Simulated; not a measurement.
A crystal relaxed with r2SCAN+rVV10 in a PAW code has space group Imm2 (No. 44) and a = 3.159 Å, b = 6.336 Å, c = 5.114 Å.

```csv
atom,site,x,y,z
Ag,2a,0.5000,0.5000,0.5013
N,2a,0.5000,0.5000,0.9426
Xx,4d,0.5000,0.6662,0.0750
```

r2SCAN gives an indirect gap of 1.37 eV, from T to R; the least direct gap is 1.79 eV at T. The HSE06 gap is indirect, 2.66 eV (T to R), below the direct gap of 3.15 eV at T. The PBE gap is indirect, 1.12 eV (T to R), below the direct gap of 1.52 eV at T. Meshes: r2SCAN 10×10×10, HSE06 6×6×6, PBE 10×10×10.

Q: Which element is Xx?
A. O
B. S
C. Te
D. Se

A: A. Xx is O: AgNO2 (started from an entry of an open crystallographic database). Ag has 1 N at 2.26 Å and 6 O at 2.42–2.67 Å; N has 2 O at 1.25 Å and 1 Ag at 2.26 Å; O has 1 N at 1.25 Å and 3 Ag at 2.42–2.67 Å.

No spin polarisation and no zero-point or thermal motion.

The runs are scalar-relativistic, without spin-orbit coupling.

The meshes of the hybrids are coarse, so their gaps aren't converged to the digits shown.

Run times: 7 timed runs behind this (inputs of 4 atoms) took 21 s to 4.9 min of wall time each (median 3.2 min), on 2 threads (processor not recorded). Among them: PBE band structure, 25 s; HSE06 single point, 4.9 min. The times give a sense of scale, and aren't a controlled comparison. The program was a development build.
